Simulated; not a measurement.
# Cd2SnO4: gradients and densities at the nuclei, part 3 of 3

Aim: the electric field gradients, contact densities and, where there is spin, contact fields at the nuclei of Cd2SnO4, and how far they depend on positions and on the level of theory. The cell is a computed entry of the Materials Project. Planned: a single point, then r2SCAN, then a check of width.

DFT, PBE, plane-wave PAW, default files, scalar-relativistic, as far as a step names no other.

### Step 4. Trying other settings (scf.occupations.width = 0.15)

File input.yaml:

```yaml
crystal:
  lattice:
    - [0.0, 4.665911, 4.665911]
    - [4.665911, 0.0, 4.665911]
    - [4.665911, 4.665911, 0.0]
  atoms:
    - { symbol: Cd, position: [0.625, 0.125, 0.125] }
    - { symbol: Cd, position: [0.125, 0.625, 0.125] }
    - { symbol: Cd, position: [0.125, 0.125, 0.625] }
    - { symbol: Cd, position: [0.125, 0.125, 0.125] }
    - { symbol: Sn, position: [0.5, 0.5, 0.5] }
    - { symbol: Sn, position: [0.75, 0.75, 0.75] }
    - { symbol: O, position: [0.872538, 0.3758206667, 0.3758206667] }
    - { symbol: O, position: [0.3758206667, 0.872538, 0.3758206667] }
    - { symbol: O, position: [0.3758206667, 0.3758206667, 0.872538] }
    - { symbol: O, position: [0.3758206667, 0.3758206667, 0.3758206667] }
    - { symbol: O, position: [0.377462, 0.8741793333, 0.8741793333] }
    - { symbol: O, position: [0.8741793333, 0.377462, 0.8741793333] }
    - { symbol: O, position: [0.8741793333, 0.8741793333, 0.377462] }
    - { symbol: O, position: [0.8741793333, 0.8741793333, 0.8741793333] }
kpoints:
  mp_grid: { grid: [5, 5, 5] }
scf:
  occupations: { method: fermi_dirac, width: 0.15 }
hamiltonian:
  xc: pbe
  pseudopotentials: { kind: paw }
output:
  forces: true
  stress: true
  populations: true
  efg:
    quadrupole_moments_barn: { Sn: -0.132, O: -0.02558 }
    contact_densities: true
  write_density: true
  write_potential: true
  elf: true
  volumetric_format: npy
```

On the command line:

```
$ dft run input.yaml --threads 1 --pin off --max-ram 2560MiB --backend cpu --events-out ev --progress --plain --runs-dir out
```

Output:

```text
Warning: RAYON_NUM_THREADS=1 ignored (pool sized by the plan → 1); use --threads N
band count auto-derived: 96 (N_el = 156.0; filled up to band 78; 94 by the electrons, moments and atoms)
Cd, Sn: output.efg is read without spin–orbit coupling, which moves field gradients at and beside such atoms by some per cent and up to a factor of two; PAW files take it under magnetization.noncollinear and magnetization.spin_orbit
Engine: dft, x86_64-unknown-linux-gnu
Pseudopotentials: kind: paw
Pseudopotential: Cd, paw, valence charge 20, recommended cutoff 420 eV (normal), Cd.paw
Pseudopotential: Sn, paw, valence charge 14, recommended cutoff 420 eV (normal), Sn.paw
Pseudopotential: O, paw, valence charge 6, recommended cutoff 420 eV (normal), O.paw
Functional definition: PBE
  parameter kappa = 0.804
  parameter beta = 0.06672455060314922
  exchange = pbe_x(kappa = kappa, mu = beta*pi^2/3)
  correlation = pbe_c(beta = beta)
Crystal: 14 atoms, lattice volume = 203.161 Å³
Basis set: ecut = 420 eV, 3943 PW (Γ), exchange–correlation on 90×90×90 points (8 copies of the dense FFT grid, shifted against one another)
Bands: 96, of which v1, the nominal top of the filled ones, is band 78 counted from 1 (77 counted from 0)
Symmetry: 48 space group operations
Space group: Fd-3m (ITA 227), of the structure as read, at distance tolerance 5.9e-5 Å
k-points: 10 of 125
Non-local potential: Cd, projectors of the file, l = 0: 3, l = 1: 2, l = 2: 2, l = 3: 1
Non-local potential: Sn, projectors of the file, l = 0: 2, l = 1: 2, l = 2: 2, l = 3: 2
Non-local potential: O, projectors of the file, l = 0: 2, l = 1: 2, l = 2: 1
PAW form: soft (Blöchl's): semilocal exchange-correlation on the pseudo side does not see the compensation charge
PAW one-centre angular grid: Cd, 590 points (default); XC on 64 Gauss nodes
PAW one-centre angular grid: Sn, 590 points (default); XC on 64 Gauss nodes
PAW one-centre angular grid: O, 110 points (default); XC on 64 Gauss nodes
Initial density: superposition of atomic densities (neutral atoms: chi_scale 0, normalization atom), corrected by the library's trained network
Initial wavefunctions: pseudopotential atomic-orbital guess
Functional: x = pbe(κ = 0.804, μ = 0.2195149727645171), c = pbe(β = 0.06672455060314922)
SCF iter   1: F=—  HF=-49602.920637 eV  |F-HF|=—  |Δ(HF+E_count)|=         —  Δρ=1.08e-3  dr2=3.28e-3  ethr=1.77e-3  ⟨swp⟩=5.1  Hψ=3313  notcnv=0  defer=27
preconditioner: auto → Resta (q_TF=auto, 2.611 Å⁻¹)  ε∞=4.5  [insulator: Δε(μ)=0.891 eV  Ē_g=15.547 eV  σ=0.150 eV  W_gap=0.88  n_scr=58 (ndim 8)  ℏωp=29.0 eV  f_vac=0.056  D(μ)=0.27/eV (n_scr^D=0)  ε∞_Penn≈4.5]
SCF iter   2: F=—  HF=-49602.921817 eV  |F-HF|=—  |Δ(HF+E_count)|=   1.18e-3  Δρ=5.92e-4  dr2=7.77e-4  ethr=2.10e-6  ⟨swp⟩=2.6  Hψ=1737  notcnv=0  defer=27
SCF iter   3: F=—  HF=-49602.922427 eV  |F-HF|=—  |Δ(HF+E_count)|=   6.10e-4  Δρ=2.93e-4  dr2=1.84e-4  ethr=4.98e-7  ⟨swp⟩=2.0  Hψ=1275  notcnv=0  defer=27
SCF iter   4: F=—  HF=-49602.922479 eV  |F-HF|=—  |Δ(HF+E_count)|=   5.26e-5  Δρ=6.83e-5  dr2=1.25e-5  ethr=1.18e-7  ⟨swp⟩=2.0  Hψ=1315  notcnv=0  defer=27
SCF iter   5: F=—  HF=-49602.922402 eV  |F-HF|=—  |Δ(HF+E_count)|=   7.69e-5  Δρ=2.52e-5  dr2=1.63e-6  ethr=7.99e-9  ⟨swp⟩=2.0  Hψ=1284  notcnv=0  defer=27
SCF iter   6: F=-49602.922404 eV  HF=-49602.922404 eV  |F-HF|=1.49e-8  |Δ(HF+E_count)|=   1.45e-6  Δρ=6.28e-6  dr2=7.01e-8  ethr=6.41e-11  ⟨swp⟩=13.7  Hψ=7472  notcnv=0
SCF 1 converged in 6 iterations: F = -49602.922404 eV  dr2 = 7.01e-8
SCF converged after 6 iterations
Free energy (F): -49602.922404 eV
Harris-Foulkes:  -49602.922404 eV  (|F-HF|=1.49e-8)
Internal energy: -49602.887927 eV  (E = F + TS)
E sigma→0 (E₀):  -49602.905165 eV
Entropy (-TS):   -0.034477 eV (-2.463 meV/atom)
Fermi energy:    9.499606 eV
--- Per-component energies (eV) ---
  E_band       = -1897.983995
  E_kinetic    = 3785.313054
  E_local      = -17857.750288  (includes V_loc(G=0)·N_el)
  E_nonlocal   = 468.600896
  E_hartree    = 8360.325950
  E_xc         = -2051.406020
  E_vxc        = -1818.856097  (∫ρ·V_xc dr)
  E_paw        = -25895.012796  (= ΣΔE_a)
  E_vpaw       = -3195.964676  (= ΣTr[D̂ρ^β])
  E_aug_tail   = 0.019253  (compensation charges beyond the density's cutoff)
  E_ewald      = -16412.977975
  E_smearing   = -0.034477  (= −TS)
  E_closure    = -0.000000  (closes the sum)
  Σ components = -49602.922404   (vs F -49602.922404, Δ=0.00e0)
--- Forces (eV/Å), atoms counted from 1 ---
  atom   1  Cd     0.00000000     0.00000000    -0.00000000
  atom   2  Cd     0.00000000    -0.00000000    -0.00000000
  atom   3  Cd     0.00000000    -0.00000000     0.00000000
  atom   4  Cd     0.00000000    -0.00000000    -0.00000000
  atom   5  Sn     0.00000000     0.00000000     0.00000000
  atom   6  Sn     0.00000000    -0.00000000     0.00000000
  atom   7  O     -0.02379864     0.02379864     0.02379864
  atom   8  O      0.02379864    -0.02379864     0.02379864
  atom   9  O      0.02379864     0.02379864    -0.02379864
  atom  10  O     -0.02379864    -0.02379864    -0.02379864
  atom  11  O      0.02379864    -0.02379864    -0.02379864
  atom  12  O     -0.02379864     0.02379864    -0.02379864
  atom  13  O     -0.02379864    -0.02379864     0.02379864
  atom  14  O      0.02379864     0.02379864     0.02379864
  max |Σ_I F_I| component: 6.25e-17 eV/Å
--- Stress (GPa, compression-positive) ---
       -0.829026       0.000000       0.000000
        0.000000      -0.829026      -0.000000
       -0.000000      -0.000000      -0.829026
  P = ⅓ Tr σ = -0.8290 GPa (-8.290 kbar)
--- PAW observables at the nuclei: V_zz in 10²¹ V/m², potentials from the cell's mean, atoms counted from 1 ---
  atom   1  Cd V_zz =    +4.947300   η = 0.0000   by run symmetry: allowed
            electrostatic potential = -7707.988609 V   contact ρ = 1035858.605005 e/Å³
  atom   2  Cd V_zz =    +4.947300   η = 0.0000   by run symmetry: allowed
            electrostatic potential = -7707.988609 V   contact ρ = 1035858.605005 e/Å³
  atom   3  Cd V_zz =    +4.947300   η = 0.0000   by run symmetry: allowed
            electrostatic potential = -7707.988609 V   contact ρ = 1035858.605005 e/Å³
  atom   4  Cd V_zz =    +4.947300   η = 0.0000   by run symmetry: allowed
            electrostatic potential = -7707.988609 V   contact ρ = 1035858.605005 e/Å³
  atom   5  Sn V_zz =    -0.000000   η = 0.0000   by run symmetry: forbidden   C_q = +0.0000 MHz
            electrostatic potential = -8172.560477 V   contact ρ = 1236278.681071 e/Å³
  atom   6  Sn V_zz =    -0.000000   η = 0.0000   by run symmetry: forbidden   C_q = +0.0000 MHz
            electrostatic potential = -8172.560477 V   contact ρ = 1236278.681071 e/Å³
  atom   7  O  V_zz =   +10.234104   η = 0.0000   by run symmetry: allowed   C_q = -6.3300 MHz
            electrostatic potential = -625.570562 V   contact ρ = 2158.865289 e/Å³
  atom   8  O  V_zz =   +10.234104   η = 0.0000   by run symmetry: allowed   C_q = -6.3300 MHz
            electrostatic potential = -625.570562 V   contact ρ = 2158.865289 e/Å³
  atom   9  O  V_zz =   +10.234104   η = 0.0000   by run symmetry: allowed   C_q = -6.3300 MHz
            electrostatic potential = -625.570562 V   contact ρ = 2158.865289 e/Å³
  atom  10  O  V_zz =   +10.234104   η = 0.0000   by run symmetry: allowed   C_q = -6.3300 MHz
            electrostatic potential = -625.570562 V   contact ρ = 2158.865289 e/Å³
  atom  11  O  V_zz =   +10.234104   η = 0.0000   by run symmetry: allowed   C_q = -6.3300 MHz
            electrostatic potential = -625.570562 V   contact ρ = 2158.865289 e/Å³
  atom  12  O  V_zz =   +10.234104   η = 0.0000   by run symmetry: allowed   C_q = -6.3300 MHz
            electrostatic potential = -625.570562 V   contact ρ = 2158.865289 e/Å³
  atom  13  O  V_zz =   +10.234104   η = 0.0000   by run symmetry: allowed   C_q = -6.3300 MHz
            electrostatic potential = -625.570562 V   contact ρ = 2158.865289 e/Å³
  atom  14  O  V_zz =   +10.234104   η = 0.0000   by run symmetry: allowed   C_q = -6.3300 MHz
            electrostatic potential = -625.570562 V   contact ρ = 2158.865289 e/Å³
--- Band table (eV; the first three rows and the last of 10) ---
  k-point 0: bands = ["-91.0606", "-91.0599", "-91.0599", "-91.0599", "-52.2393", "-52.2262", "-52.2262", "-52.2262", "-52.1244", "-52.1244", "-52.1237", "-52.1237", "-52.1237", "-52.1194", "-52.1194", "-52.1194", "-11.6336", "-11.6336", "-11.6336", "-11.6322", "-11.6322", "-11.6322", "-11.2648", "-11.2648", "-11.2554", "-11.2554", "-8.5105", "-7.9266", "-7.2248", "-7.2248", "-7.2248", "-7.1917", "-7.1917", "-7.1917", "1.1839", "2.2308", "2.2308", "2.2308", "2.3370", "2.3370", "2.5229", "2.6665", "2.6665", "2.6665", "2.6976", "2.6976", "2.6976", "2.9203", "2.9203", "3.0964", "3.0964", "3.0964", "3.1584", "3.2912", "3.2912", "3.2912", "5.2287", "5.2287", "5.2287", "5.8343", "5.8343", "5.9528", "5.9528", "5.9528", "7.4148", "7.4148", "7.4148", "8.0323", "8.0323", "8.0323", "8.0856", "8.0856", "8.0856", "8.8165", "8.8165", "8.8165", "8.8333", "8.8333", "8.9515", "11.3087", "13.6359", "13.6359", "13.6359", "14.9573", "14.9573", "14.9573", "15.2317", "16.9125", "16.9287", "16.9287", "16.9287", "19.0562", "19.0995", "19.0995", "19.8720", "19.8720"]
  k-point 1: bands = ["-91.0606", "-91.0599", "-91.0599", "-91.0599", "-52.2384", "-52.2271", "-52.2262", "-52.2262", "-52.1242", "-52.1242", "-52.1238", "-52.1235", "-52.1235", "-52.1198", "-52.1198", "-52.1194", "-11.6385", "-11.6341", "-11.6341", "-11.6315", "-11.6315", "-11.6291", "-11.2641", "-11.2641", "-11.2560", "-11.2560", "-8.4385", "-7.9589", "-7.2829", "-7.2242", "-7.2242", "-7.1943", "-7.1937", "-7.1937", "1.3582", "1.9798", "2.2824", "2.2824", "2.3696", "2.3696", "2.5888", "2.6450", "2.6450", "2.6609", "2.7078", "2.7078", "2.7097", "2.9120", "2.9120", "3.0772", "3.0772", "3.1457", "3.2031", "3.2031", "3.2912", "3.4118", "5.2148", "5.2881", "5.2881", "5.7727", "5.8969", "5.8969", "6.0897", "6.0897", "7.2936", "7.2936", "7.3875", "7.4874", "7.6050", "7.9646", "7.9646", "8.0696", "8.0696", "8.6138", "8.6138", "8.7375", "8.7982", "8.7982", "9.8454", "11.7210", "13.8265", "13.9523", "13.9523", "14.3404", "15.2208", "15.2208", "15.6249", "16.9181", "16.9181", "17.0026", "17.3803", "18.3834", "19.0467", "19.0467", "19.6605", "19.6605"]
  k-point 2: bands = ["-91.0605", "-91.0601", "-91.0599", "-91.0599", "-52.2364", "-52.2289", "-52.2262", "-52.2262", "-52.1241", "-52.1241", "-52.1238", "-52.1226", "-52.1226", "-52.1208", "-52.1208", "-52.1194", "-11.6451", "-11.6346", "-11.6346", "-11.6308", "-11.6308", "-11.6255", "-11.2628", "-11.2628", "-11.2574", "-11.2574", "-8.2717", "-8.0397", "-7.4407", "-7.2231", "-7.2231", "-7.1971", "-7.1971", "-7.1556", "1.6591", "1.8938", "2.3171", "2.3171", "2.4048", "2.5152", "2.5152", "2.5991", "2.5991", "2.6519", "2.7092", "2.7610", "2.7610", "2.8779", "2.8779", "2.9719", "2.9719", "3.0957", "3.0957", "3.1401", "3.2911", "3.9929", "4.9923", "5.4789", "5.4789", "5.6959", "5.7595", "5.7595", "6.5006", "6.5006", "6.7582", "6.9458", "7.2096", "7.2096", "7.6289", "7.7219", "7.7219", "7.9749", "7.9749", "8.3253", "8.3253", "8.5852", "8.7645", "8.7645", "11.0189", "11.9414", "13.8896", "14.2081", "14.6782", "14.6782", "15.3069", "15.3069", "16.0128", "16.7529", "17.3495", "17.3495", "17.8056", "18.4091", "18.4091", "18.4265", "19.5754", "19.5754"]
  k-point 9: bands = ["-91.0604", "-91.0602", "-91.0599", "-91.0599", "-52.2344", "-52.2311", "-52.2261", "-52.2261", "-52.1241", "-52.1240", "-52.1233", "-52.1228", "-52.1219", "-52.1216", "-52.1207", "-52.1202", "-11.6445", "-11.6408", "-11.6340", "-11.6316", "-11.6263", "-11.6258", "-11.2613", "-11.2612", "-11.2589", "-11.2589", "-8.1714", "-8.0665", "-7.4373", "-7.3592", "-7.2256", "-7.1949", "-7.1586", "-7.1582", "1.7332", "1.8359", "2.1903", "2.3526", "2.4839", "2.5145", "2.5850", "2.6383", "2.6471", "2.6471", "2.7534", "2.7752", "2.8154", "2.8390", "2.8713", "2.8859", "2.9848", "3.0199", "3.0666", "3.1321", "3.6361", "4.0763", "4.8483", "4.9989", "5.8047", "5.8511", "6.0938", "6.1841", "6.2512", "6.4829", "6.4977", "6.7735", "7.0334", "7.1389", "7.2401", "7.6448", "7.8521", "7.8969", "8.0654", "8.0862", "8.1374", "8.2763", "8.6279", "8.7035", "11.9618", "12.5935", "13.3514", "13.4977", "15.2092", "15.4700", "15.6249", "15.7086", "16.3908", "16.7719", "17.0580", "17.3660", "18.3891", "18.4012", "18.6338", "18.7341", "19.1076", "19.1124"]
--- Löwdin populations: 14 sites ---
  site symbol       q [e]
     0     Cd     18.5753
     1     Cd     18.5753
     2     Cd     18.5753
     3     Cd     18.5753
     4     Sn     12.4301
     5     Sn     12.4301
     6      O      6.9910
     7      O      6.9910
     8      O      6.9910
     9      O      6.9910
    10      O      6.9910
    11      O      6.9910
    12      O      6.9910
    13      O      6.9910
  spilling = 0.005837 (of n_electrons = 156.000000)
```

Wall time 18 s (1 thread of Intel Xeon Platinum 8259CL at 2.50GHz (Skylake/Cascade Lake), shared host); peak memory 0.68 GiB.

State: gap on the mesh 0.12 eV, largest force 0.041 eV/Å, pressure -0.8 GPa.

Beside the values of step 2 (V_zz in 10²¹ V/m²):

| site | atoms | V_zz, PBE | V_zz, width 0.15 | η, PBE | η, width 0.15 |
| --- | --- | --- | --- | --- | --- |
| Cd | 1, 2, 3, … | 4.97 | 4.95 | 0.00 | 0.00 |
| Sn | 5, 6 | 0.00 | 0.00 | – | – |
| O | 7, 8, 9, … | 10.29 | 10.23 | 0.00 | 0.00 |

The sizes of the gradients above 0.15 moved by 0.5 % at O (10.285 to 10.234). The free energy moved by -1.1 meV/atom.

Density in a lattice plane of the grid's cell (edges 6.60 and 6.60 Å, at 0.376 of the third edge), which holds O.

Ten even steps from ' ' (0.04 e/Å³) to '@' (6.83 e/Å³):
```
            ..--++==::              ..--++==::  
            ..==%%@@**::            ..==%%@@**::
..            ::**@@%%==..            ::**@@@@==
..              ::==++--..              ::==++--
                  ........                ......
                                                
                        ..                      
                      ..::....                  
                      ..::--::..                
              ......    ..::::..    ........    
            ..--++==::..  ......    ..--++==::  
            ..==%%@@**::            ..==%%@@**::
..            ::**@@%%==..            ::**@@%%==
..              ..==++--..              ::==++--
                    ....                  ......
                                                
                                                
                                                
                                                
              ....                    ....      
```
Columns run along the first of these edges and rows up along the second, over one cell in 24 and 20 even steps from the bottom left corner. Atoms in the plane (fractional): O at (0.87, 0.38), O at (0.38, 0.87), O at (0.38, 0.38), O at (0.87, 0.87).

ELF in the same plane.

Ten even steps from ' ' (0.02) to '@' (0.83):
```
--      ::**@@@@%%@@@@##--      ::**@@@@@@@@@@##
##--    ..++@@@@##++%%@@##::    ..++@@@@##++%%@@
@@**..    --##@@%%++**@@@@**..    --%%@@%%++**@@
@@##--    ..==##@@%%%%@@@@##--    ..==%%@@@@@@@@
@@##--      ..--**%%%%%%%%**--..    ..--##%%@@@@
++==..        ..::----==----::..        ..--++++
....            ....::::::::::..            ....
          ..::::....::::::::::::..::::::..      
        ..==****++--::::::::::::::--++****--..  
        ::**%%@@@@##==::::::::::::==%%@@@@%%**::
::      ::**@@@@@@%%%%++--::::::::++%%@@@@@@@@##
**::    ..==%%@@**++##%%**::::::::==%%%%**++%%@@
%%==..    ::**@@%%++**@@%%++::....--##@@%%++##@@
%%++..      ::**@@@@@@@@@@##--..  ..==##@@@@@@@@
%%==..        ..==##@@@@%%**--..    ..--**%%@@@@
==::..          ..::==++++==::          ::--++++
..                    ......                  ..
            ....                  ..::::..      
        ..::====--::..          ..==**##**--..  
        ::++%%%%%%%%++::        ::**@@@@@@@@**::
```
Columns run along the first of these edges and rows up along the second, over one cell in 24 and 20 even steps from the bottom left corner. Atoms in the plane (fractional): O at (0.87, 0.38), O at (0.38, 0.87), O at (0.38, 0.38), O at (0.87, 0.87).

Both are smooth fields of the valence electrons: close to the nuclei they are not physical.

Maxima of ELF outside the ion cores: 0.85 beside O, off the lines to its neighbours, 0.6 Å from O; 0.84 in the shell around O, 0.6 Å from O.

### Step 5. From gradients to spectra (values of step 2)

¹⁷O (I = 5/2, Q = -25.58 mb) at 7.05 T, Larmor frequency 40.7 MHz. Second-order quadrupolar shifts of the central transition; chemical shifts are not computed, so all sites share one zero.

| site | count | C_Q (MHz) | η | ν_Q (MHz) | δ_QIS (ppm) |
| --- | --- | --- | --- | --- | --- |
| O | 8 | -6.36 | 0.00 | 0.954 | -146.5 |

¹⁷O central transition, static powder:

kHz, intensity and a bar:
```
    -21.1         25 ###
    -18.5        100 ##############################
    -15.9         53 #############
    -13.4         42 #########
    -10.8         37 #######
     -8.2         34 ######
     -5.6         33 ######
     -3.1         32 #####
     -0.5         30 #####
      2.1         26 ###
      4.7         30 ####
      7.2         37 #######
      9.8         71 ###################
     12.4         18
```

¹¹⁹Sn Mössbauer parameters. δ = α(ρ − ρ₀) against SnO₂, with ρ the contact density, α = 0.0988 mm s⁻¹ a₀³ and ρ₀ = 183191.44 a₀⁻³ from a line fitted to 8 measured compounds at this level (rms miss 0.12 mm/s); ΔE_Q = ½eQV_zz(1 + η²/3)^½ with Q = -0.132 b.

| site | count | ρ − ρ₀ (a₀⁻³) | δ (mm/s) | ΔE_Q (mm/s) |
| --- | --- | --- | --- | --- |
| Sn | 2 | 6.08 | 0.60 | 0.00 |

### Step 6. Summary of results

This closing draws on all 3 parts.

```
                                            quantity                                                                 value
                                      state (step 2)  gap on the mesh 0.12 eV, largest force 0.030 eV/Å, pressure -0.9 GPa
                    V_zz by site, step 2 (10²¹ V/m²)                                             Cd 4.97, Sn 0.00, O 10.29
                         largest C_Q in size, step 2                                                    6.36 MHz, ¹⁷O at O
           step 3 (functional r2SCAN) against step 2                                              3 % at Cd (4.97 to 5.14)
step 4 (scf.occupations.width = 0.15) against step 2                                         0.5 % at O (10.285 to 10.234)
```

What this shows: The largest gradient sits at O (1 Sn at 2.01 Å, 3 Cd at 2.34 Å). At Sn the site symmetry forces it to zero. With so small a gap the gradients can converge slowly in k; no denser mesh was tried here. Going from PBE to r2SCAN moves the gradients by up to 3 %. At 7.05 T the ¹⁷O line of the largest coupling listed spans about 13 kHz under magic-angle spinning and 31 kHz static, from the quadrupolar part alone (no shift anisotropy). The ¹¹⁹Sn isomer shift is 0.60 mm/s against SnO₂. With a gap of 0.12 eV under a smearing of 0.02 eV the band edges are partly filled, so small gradients can hang on the smearing and the k-mesh. The program warns that gradients near heavy atoms lack spin–orbit coupling.
